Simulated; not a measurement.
**Ca4H12Rh3: do the settings matter for the field gradients?**

Cell: a Materials Project structure (computed, not necessarily an observed phase).

```cif
data_Ca4H12Rh3
_symmetry_space_group_name_H-M 'Im-3m'
_symmetry_Int_Tables_number 229
_cell_length_a 7.2705
_cell_length_b 7.2705
_cell_length_c 7.2705
_cell_angle_alpha 90.000
_cell_angle_beta 90.000
_cell_angle_gamma 90.000
loop_
_atom_site_label
_atom_site_type_symbol
_atom_site_symmetry_multiplicity
_atom_site_Wyckoff_symbol
_atom_site_fract_x
_atom_site_fract_y
_atom_site_fract_z
Ca Ca 8 c 0.2500 0.2500 0.7500
H5 H 12 e 0.0000 0.0000 0.7328
H11 H 12 d 0.0000 0.5000 0.2500
Rh Rh 6 b 0.5000 0.0000 0.0000
```

One atom of each set is listed; the run and its k-mesh use a cell of 19 atoms with edges of 6.30, 6.30, 6.30 Å.

Reference run. The numbers come from a DFT calculation (PBE, plane waves and PAW, scalar-relativistic, 420 eV cutoff, Γ-centred 7×7×7 k-points, Fermi–Dirac smearing 0.05 eV).

**Question.** The input is changed as follows: `scf.mixing`: not typed → {algorithm: anderson, beta: 0.001, ndim: 1}; `scf.max_iter`: not typed → 50. What happens to V_zz (10²¹ V/m²) and η?

**Answer.** 

| site | V_zz reference | η reference | V_zz changed | η changed |
| --- | --- | --- | --- | --- |
| Ca | 2.38 | 0.00 | 2.38 | 0.00 |
| H5 | 0.76 | 0.00 | 0.76 | 0.00 |
| H11 | 0.65 | 0.00 | 0.65 | 0.00 |
| Rh | -4.66 | 0.00 | -4.66 | 0.00 |

All printed values agree. Density mixing stalled, and the program went over to minimising the free energy directly, which can end on another state. SCF iterations: 9 and 37. The changed input holds mixing far too weak, which doesn't reach the result here.

On the reference run: With no gap above 0.1 eV, as in a metal, the gradients can converge slowly in k. Without spin–orbit coupling (the program notes it for Rh) the gradients can shift by some per cent, and by up to a factor of two, as the program warns. With these PAW files V_zz is typically within 2 to 3 % of all-electron values, but misses above 10 % occur on Rh.

Of two timed runs behind this (inputs of 19 atoms), the shorter took 24 s of wall time and the longer 2.1 min, on one thread of Arm Neoverse V1. Launch command: `dft run input.yaml --threads 1 --pin off --max-ram 2560MiB --backend cpu --events-out ev --progress --plain --runs-dir out`. The hosts were shared, and the program was a development build.
